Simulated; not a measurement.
## HfCo under strain

Method: DFT r2SCAN, scalar-relativistic, plane waves, PAW. (500 eV cutoff, 16×16×16 k-mesh, Gaussian smearing of 0.10 eV, collinear spin)

The relaxed crystal:

```
Hf Co
1.0
     3.16834    0.00000    0.00000
     0.00000    3.16834    0.00000
     0.00000    0.00000    3.16834
Hf Co
1 1
Direct
  0.50000 0.50000 0.50000
  0.00000 0.00000 0.00000
```

Deformation: all cell vectors scaled alike, the atoms relaxed, all within the symmetry that the strain leaves. Energies are extrapolated to zero smearing. On this cell's mesh the reference holds a stress of up to 0.17 GPa.

With moments and this functional the run may sit in a state above the lowest one. Spin-orbit coupling is left out, which matters for the bands and energies of heavy elements.

```
strain (%)  ΔE (meV/atom) a (Å) b (Å) c (Å) moment (μB/cell)
      -6.0          296.0  2.978  2.978  2.978              0.94
      -4.0          124.8  3.042  3.042  3.042              0.96
      -2.0           30.0  3.105  3.105  3.105              0.97
      +0.0            0.0  3.168  3.168  3.168              0.96
      +2.0           24.5  3.232  3.232  3.232              0.96
      +4.0           94.5  3.295  3.295  3.295              0.98
      +6.0          202.2  3.358  3.358  3.358              0.98
```

What stiffness (1/V) d²E/dε² at zero strain does a cubic fit over all points give?

A cubic fit gives (1/V) d²E/dε² = 1396 GPa at zero strain (nine times the bulk modulus at fixed shape).

Time and hardware: 7 of the runs behind this (r2SCAN single point; inputs of 2 atoms) took 32 to 82 s of wall time each (median 42 s), on one thread of Arm Neoverse V1 or Intel Xeon 6975P-C (Granite Rapids). Launch command: `dft run input.yaml --threads 1 --pin off --max-ram 2560MiB --backend cpu --events-out ev --progress --plain --runs-dir out`. The hosts were shared, and the program was a development build.
